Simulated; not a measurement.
Level of theory: DFT PBE, scalar-relativistic, plane waves, PAW. All cells share a 420 eV cutoff and Γ-centred k meshes spaced about 0.3 Å⁻¹ or finer (0.25 for metals, 2π included). No spin polarisation. Cell and atoms relax within the symmetry of the start, first on a coarse mesh.

One candidate of a structure search for WC was built on the sites of a database cell of BiPd (P6_3/mmc), with a guessed size:

```
W C
1.0
     3.67675    0.00000    0.00000
    -1.83837    3.18416    0.00000
     0.00000    0.00000    4.94579
W C
2 2
Direct
  0.33333 0.66667 0.25000
  0.66667 0.33333 0.75000
  0.00000 0.00000 0.00000
  0.00000 0.00000 0.50000
```

Question: What does it relax into?

Answer: It goes from P6_3/mmc at 14.5 Å³/atom to P6_3/mmc at 10.3 Å³/atom, and is of the anti-nickel arsenide type. Conventional cell: a = 2.942 Å, c = 5.518 Å. W has 6 C at 2.19 Å and 6 W at 2.94 Å; C has 6 W at 2.19 Å.

```cif
data_structure
_symmetry_space_group_name_H-M 'P6_3/mmc'
_symmetry_Int_Tables_number 194
_cell_length_a 2.9417
_cell_length_b 2.9417
_cell_length_c 5.5177
_cell_angle_alpha 90.000
_cell_angle_beta 90.000
_cell_angle_gamma 120.000
_cell_volume 41.35
loop_
_atom_site_label
_atom_site_type_symbol
_atom_site_symmetry_multiplicity
_atom_site_Wyckoff_symbol
_atom_site_fract_x
_atom_site_fract_y
_atom_site_fract_z
_atom_site_occupancy
W1 W 2 c 0.33333 0.66667 0.25000 1
C1 C 2 a 0.00000 0.00000 0.00000 1
```

Question: Compare it with the best structure found for WC at this level.

Answer: It lies 216 meV/atom above the lowest cell, into which a measured cell (COD) also relaxes. That cell is of the tungsten carbide type. Space group P-6m2 (No. 187), hexagonal, a = 2.922 Å, c = 2.847 Å. Around W lie 6 C at 2.21 Å and 8 W at 2.85–2.92 Å; C has 6 W at 2.21 Å. Counting C atoms around W (those within 1.25 times the shortest such distance or 1.15 times the sum of covalent radii), the guess's end and the lowest cell both have W 6. The lowest cell has 10.5 Å³/atom and no gap on its mesh; the guess's end has none either.

These runs have no spin–orbit coupling, which can matter for W. The guess's end is held by its symmetry and can be a saddle point. Forms with larger cells weren't tried and may lie lower. Some candidate types were left out of the draw beforehand, so a known form may be missing.

Timing: 4 of the runs behind this (PBE cell relaxation; inputs of 2 to 4 atoms) needed 13 to 45 s of wall time each, on one thread of Arm Neoverse V2. Launch command: `dft run input.yaml --threads 1 --pin off --max-ram 2560MiB --backend cpu --events-out ev --progress --plain --runs-dir out`. The hosts were shared, so the times are rough. The program was a development build.
